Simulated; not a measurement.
**GeTe: stress in a strained cell**

Aim: deform GeTe (x and y strained by -3 %, z held) and compute stress, forces and field gradients with LAPW, PAW and all-electron datasets made for the crystal.

Program: an electronic-structure code. Level of theory: DFT PBEsol, scalar-relativistic. These are calculated values, not measurements.

### Step 1. The starting structure

It takes space group R3m (No. 160, trigonal). The conventional cell has a = 4.189 Å, b = 4.189 Å, c = 11.037 Å, α = 90.00°, β = 90.00°, γ = 120.00°. Around Ge (site symmetry 3m) lie 3 Te at 2.81 Å. Te (site symmetry 3m) has 3 Ge at 2.81 Å as nearest neighbours.

Structure file:

```cif
data_structure
_symmetry_space_group_name_H-M 'R3m:H'
_symmetry_Int_Tables_number 160
_cell_length_a 4.1890
_cell_length_b 4.1890
_cell_length_c 11.0371
_cell_angle_alpha 90.000
_cell_angle_beta 90.000
_cell_angle_gamma 120.000
_cell_volume 167.73
loop_
_atom_site_label
_atom_site_type_symbol
_atom_site_symmetry_multiplicity
_atom_site_Wyckoff_symbol
_atom_site_fract_x
_atom_site_fract_y
_atom_site_fract_z
_atom_site_occupancy
Ge1 Ge 3 a 0.66667 0.33333 0.32556 1
Te1 Te 3 a 0.33333 0.66667 0.19544 1
```

The file gives the conventional cell by its symmetry; the runs use the cell typed in the input.

Atoms are numbered in the order of the input: Ge1, Te2.

### Step 2. After the deformation

Space group R3m before, R3m after.

### Step 3. LAPW, all electrons

input.yaml reads:

```yaml
crystal:
  lattice:
    - [2.0316585953, 1.1729786369, 3.6790257848]
    - [-2.0316585953, 1.1729786369, 3.6790257848]
    - [0.0, -2.3459572738, 3.6790257848]
  atoms:
    - { symbol: Ge, position: [0.00777681, 0.00777681, 0.00777681] }
    - { symbol: Te, position: [0.47122319, 0.47122319, 0.47122319] }
kpoints:
  mp_grid: { grid: [9, 9, 9] }
scf:
  occupations: { method: fermi_dirac, width: 0.03 }
hamiltonian:
  xc: pbesol
  pseudopotentials: { kind: all_electron, lapw: { basis_error: 0.00025 } }
output:
  forces: true
  stress: true
  eigenvalues: true
```

Started as:

```bash
dft run input.yaml --threads 1 --pin off --max-ram 2048MiB --backend cpu --events-out ev --progress --plain --runs-dir out
```

The log of the run, cut to the lines that bear on the results:

```text
LAPW: plane waves up to 8.715 Å⁻¹, error target 2.5e-4 eV per atom; small_component_spin mean_spin; Ge in spheres of 1.349 Å, 22 of its electrons in bands, Dirac shells []; Te in spheres of 1.401 Å, 24 of its electrons in bands, Dirac shells []
[...]
Pseudopotentials: kind: all_electron
Pseudopotential: Ge, LAPW, valence charge 22, Koelling and Harmon's equation, gaussian nucleus
Pseudopotential: Te, LAPW, valence charge 24, Koelling and Harmon's equation, gaussian nucleus
Functional definition: PBEsol
[...]
Crystal: 2 atoms, lattice volume = 52.605 Å³
Basis set: ecut = 289.3679256084281 eV, 575 PW (Γ), FFT grids on a1−a3, a2−a3, a3, exchange–correlation at level 2
Bands: 28, of which v1, the nominal top of the filled ones, is band 23 counted from 1 (22 counted from 0)
Symmetry: 6 space group operations
Space group: R3m (ITA 160), of the structure as read, at distance tolerance 3.7e-5 Å
k-points: 85 of 729 (time reversal used)
[...]
SCF iter   1: F=—  HF=-241880.955369 eV  |F-HF|=—  |Δ(HF+E_count)|=         —  Δρ=1.29e-2  dr2=7.08e-2  ethr=1.53e-4  ⟨swp⟩=3.0  Hψ=15735  notcnv=0
[...]
the basis was enlarged: its passes take 363.9 KiB over the memory plan, 1 of 1 planned eigensolver slots
[...]
SCF iter   7: F=-241880.940712 eV  HF=-241880.940712 eV  |F-HF|=8.44e-10  |Δ(HF+E_count)|=   6.44e-8  Δρ=4.87e-6  dr2=9.58e-9  ethr=4.64e-10  ⟨swp⟩=2.4  Hψ=6976  notcnv=0
[...]
SCF converged after 7 iterations
Free energy (F): -241880.940712 eV
[...]
E sigma→0 (E₀):  -241880.940705 eV
Entropy (-TS):   -0.000014 eV (-0.007 meV/atom)
Fermi energy:    11.787312 eV
[...]
--- Forces (eV/Å), atoms counted from 1 ---
  atom   1  Ge     0.00000000    -0.00000000    -0.35871058
  atom   2  Te     0.00000000     0.00000000     0.35870450
[...]
--- Stress (GPa, compression-positive) ---
        2.532118       0.000000       0.000000
       -0.000000       2.532118       0.000000
        0.000000       0.000000       0.145856
  P = ⅓ Tr σ = 1.7367 GPa (17.367 kbar)
--- Band table (eV; the first three rows and the last of 85) ---
[...]
```

It took 48 s on 1 thread of Arm Neoverse V1, shared host; peak memory 0.47 GiB.

This run gives: pressure 1.74 GPa; gap on the k mesh 0.39 eV (an odd mesh misses the zone boundary); largest force 0.359 eV/Å.

### Step 4. PAW on the default files

Changes to input.yaml since step 3:

```diff
@@ -14,3 +14,3 @@
   xc: pbesol
-  pseudopotentials: { kind: all_electron, lapw: { basis_error: 0.00025 } }
+  pseudopotentials: { kind: paw }
 output:
@@ -19 +19,2 @@
   eigenvalues: true
+  efg: { contact_densities: true }
```

Started as:

```bash
dft run input.yaml --threads 1 --pin off --max-ram 2048MiB --backend cpu --events-out ev --progress --plain --runs-dir out
```

The log of the run, cut to the lines that bear on the results:

```text
Te: output.efg is read without spin–orbit coupling, which moves field gradients at and beside such atoms by some per cent and up to a factor of two; PAW files take it under magnetization.noncollinear and magnetization.spin_orbit
[...]
Pseudopotentials: kind: paw
Pseudopotential: Ge, paw, valence charge 14, recommended cutoff 420 eV (normal)
Pseudopotential: Te, paw, valence charge 16, recommended cutoff 420 eV (normal)
[... 1 set-up line as earlier in the session ...]
[...]
Crystal: 2 atoms, lattice volume = 52.605 Å³
Basis set: ecut = 420 eV, 1015 PW (Γ), exchange–correlation on 60×60×60 points (8 copies of the dense FFT grid, shifted against one another)
Bands: 19, of which v1, the nominal top of the filled ones, is band 15 counted from 1 (14 counted from 0)
[... 2 set-up lines as earlier in the session ...]
[...]
SCF iter   6: F=-11155.164715 eV  HF=-11155.164715 eV  |F-HF|=4.52e-9  |Δ(HF+E_count)|=   9.25e-9  Δρ=5.89e-6  dr2=1.31e-8  ethr=3.33e-10  ⟨swp⟩=6.1  Hψ=7331  notcnv=0
[...]
SCF converged after 6 iterations
Free energy (F): -11155.164715 eV
[...]
E sigma→0 (E₀):  -11155.164708 eV
Entropy (-TS):   -0.000014 eV (-0.007 meV/atom)
Fermi energy:    9.887021 eV
[...]
--- Forces (eV/Å), atoms counted from 1 ---
  atom   1  Ge     0.00000000    -0.00000000    -0.35994538
  atom   2  Te     0.00000000    -0.00000000     0.35994337
[...]
--- Stress (GPa, compression-positive) ---
        2.520543      -0.000000       0.000000
        0.000000       2.520543       0.000000
        0.000000      -0.000000       0.133152
  P = ⅓ Tr σ = 1.7247 GPa (17.247 kbar)
--- Band table (eV; the first three rows and the last of 85) ---
  k-point 0: bands = ["-27.4189", "-27.4189", "-27.4043", "-27.4043", "-27.3986", "-15.1345", "-15.1345", "-15.1207", "-15.1207", "-15.1159", "-3.9364", "4.8496", "7.4289", "7.9568", "7.9568", "12.0418", "12.8731", "12.8731", "15.6861"]
[...]
```

Run time: 9.5 s. Hardware: 1 thread of Arm Neoverse V1, shared host; peak memory 0.44 GiB.

Result: pressure 1.72 GPa; gap on the k mesh 0.40 eV (an odd mesh misses the zone boundary); largest force 0.360 eV/Å.

### Step 5. All-electron PAW on datasets made for the crystal

Changes to input.yaml since step 4:

```diff
@@ -14,3 +14,3 @@
   xc: pbesol
-  pseudopotentials: { kind: paw }
+  pseudopotentials: { kind: all_electron, datasets: crystal }
 output:
```

Started as:

```bash
dft run input.yaml --threads 1 --pin off --max-ram 2048MiB --backend cpu --events-out ev --progress --plain --runs-dir out
```

The log of the run, cut to the lines that bear on the results:

```text
[...]
Te: output.efg is read without spin–orbit coupling, which moves field gradients at and beside such atoms by some per cent and up to a factor of two; PAW files take it under magnetization.noncollinear and magnetization.spin_orbit
[...]
[... 1 set-up line as earlier in the session ...]
Pseudopotential: Ge, paw, valence charge 14, recommended cutoff 160 eV (normal), Koelling and Harmon's equation, gaussian nucleus
Pseudopotential: Te, paw, valence charge 16, recommended cutoff 160 eV (normal), Koelling and Harmon's equation, gaussian nucleus
[... 1 set-up line as earlier in the session ...]
[...]
Crystal: 2 atoms, lattice volume = 52.605 Å³
Basis set: ecut = 160 eV, 247 PW (Γ), exchange–correlation on 40×40×40 points (8 copies of the dense FFT grid, shifted against one another)
Bands: 9, of which v1, the nominal top of the filled ones, is band 5 counted from 1 (4 counted from 0)
[... 1 set-up line as earlier in the session ...]
[...]
--- Forces (eV/Å), atoms counted from 1 ---
  atom   1  Ge     0.00000000     0.00000000    -0.35890633
  atom   2  Te     0.00000000    -0.00000000     0.35889076
[...]
--- Stress (GPa, compression-positive) ---
        2.532603      -0.000000       0.000000
        0.000000       2.532603       0.000000
        0.000000       0.000000       0.145160
  P = ⅓ Tr σ = 1.7368 GPa (17.368 kbar)
  It holds what live shells' own plane waves past their cutoff add
--- PAW observables at the nuclei: V_zz in 10²¹ V/m², potentials from the cell's mean, atoms counted from 1 ---
  atom   1  Ge V_zz =    -1.396352   η = 0.0000   by run symmetry: allowed
            electrostatic potential = -4321.313327 V   contact ρ = 209961.193309 e/Å³
  atom   2  Te V_zz =    -3.540609   η = 0.0000   by run symmetry: allowed
            electrostatic potential = -8646.028892 V   contact ρ = 1466493.314148 e/Å³
--- Band table (eV; the first three rows and the last of 85) ---
  k-point 0: bands = ["-2.0365", "6.7501", "9.3281", "9.8566", "9.8566", "13.9427", "14.7737"]
[...]
```

Wall time 10 s (1 thread of Arm Neoverse V1, shared host); peak memory 0.49 GiB.

This run gives: pressure 1.74 GPa; gap on the k mesh 0.39 eV (an odd mesh misses the zone boundary); largest force 0.359 eV/Å; Vzz Ge1 -1.40 (η = 0.00), Te2 -3.54 (η = 0.00) (10²¹ V/m²).

### Step 6. Side by side

Stress (GPa, compression positive):

```csv
method,xx,yy,zz,yz,xz,xy
LAPW,2.53,2.53,0.15,0.00,0.00,0.00
PAW,2.52,2.52,0.13,0.00,0.00,0.00
crystal datasets,2.53,2.53,0.15,0.00,0.00,0.00
```

Forces (eV/Å):

```csv
atom,LAPW x,LAPW y,LAPW z,PAW x,PAW y,PAW z,crystal datasets x,crystal datasets y,crystal datasets z
Ge1,0.000,0.000,-0.359,0.000,0.000,-0.360,0.000,0.000,-0.359
Te2,0.000,0.000,0.359,0.000,0.000,0.360,0.000,0.000,0.359
```

| method | pressure (GPa) | gap on the k mesh (eV) | largest force (eV/Å) | Vzz Ge1 (10²¹ V/m²) | Vzz Te2 (10²¹ V/m²) | SCF cycles | time |
| --- | --- | --- | --- | --- | --- | --- | --- |
| LAPW | 1.74 | 0.39 | 0.359 | – | – | 7 | 48 s |
| PAW | 1.72 | 0.40 | 0.360 | – | – | 6 | 9.5 s |
| crystal datasets | 1.74 | 0.39 | 0.359 | -1.40 | -3.54 | 9 | 10 s |

### Step 7. Results

```
                                 quantity                                           value
                                 pressure  LAPW 1.74, PAW 1.72, crystal datasets 1.74 GPa
largest shear or deviatoric stress (LAPW)                                        1.59 GPa
```

The largest part of the stress beyond the pressure is 1.59 GPa in size, in the zz component; the atoms are carried along and not relaxed. No run of the undeformed cell stands beside it, so the pressure and stress hold what the given cell had before the change. PAW: stress within 0.01 GPa of LAPW, forces within 1 meV/Å. Crystal datasets: stress within 0.01 GPa of LAPW, forces within 1 meV/Å. Spin-orbit coupling is left out, though the cell holds Te.
